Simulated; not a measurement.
## Formation energy of CaSi₂

The computed numbers are results of PBE, scalar-relativistic (no spin polarisation) in a plane-wave PAW code at 420 eV, Γ-centred 10×10×8 mesh, 0.05 eV Gaussian smearing. The datasets are the program's generated set soft_2.

The chain of runs began from a cell as deposited in COD, expanded in volume. The relaxation kept the space group but changed the cell's proportions, one axis by 4 % at equal volume, so the results may not describe the measured structure. The database's entry of this formula in the relaxed cell's space group, P-3m1, has axes of 3.850 × 3.850 × 5.200 Å and 22.25 Å³/atom (1990), the relaxed one 3.893 × 3.893 × 4.933 Å and 21.58.

Symmetry: P-3m1, No. 164, trigonal system. Conventional cell: a = 3.893 Å, b = 3.893 Å, c = 4.933 Å, α = 90.00°, β = 90.00°, γ = 120.00°. Around Ca (site symmetry -3m) lie 6 Si at 3.04 Å. Si (site symmetry 3m) is surrounded by 3 Si at 2.40 Å. (Neighbours are counted to 15 % beyond the shortest distance.)

The elements were computed in their standard states with the same datasets, cutoff and functional. Absolute energies hang on the potentials; compare differences alone.

Energy of the relaxed cell (3 atoms, smearing extrapolated to zero): -3089.581 eV. Elements, in eV/atom: Ca -1816.860, Si -635.810.

**Question.** What is the formation energy?

**Answer.** [-3089.581 − (1 × -1816.860 + 2 × -635.810)] / 3 = -0.37 eV/atom, or -35 kJ per mole of atoms.

The value is for 0 K, without zero-point energy. A negative value shows stability against the elements alone, not against other compounds or structures.

Cost: the PBE single point behind this (3 atoms in its input) took 12 s of wall time on 4 threads of Arm Neoverse V2, with a peak memory of 0.46 GiB. The command was `dft run input.yaml --threads 4 --pin off --max-ram 7168MiB --backend cpu --events-out ev --progress --plain --runs-dir out`. The host was shared, so the time is rough. The program was a development build.
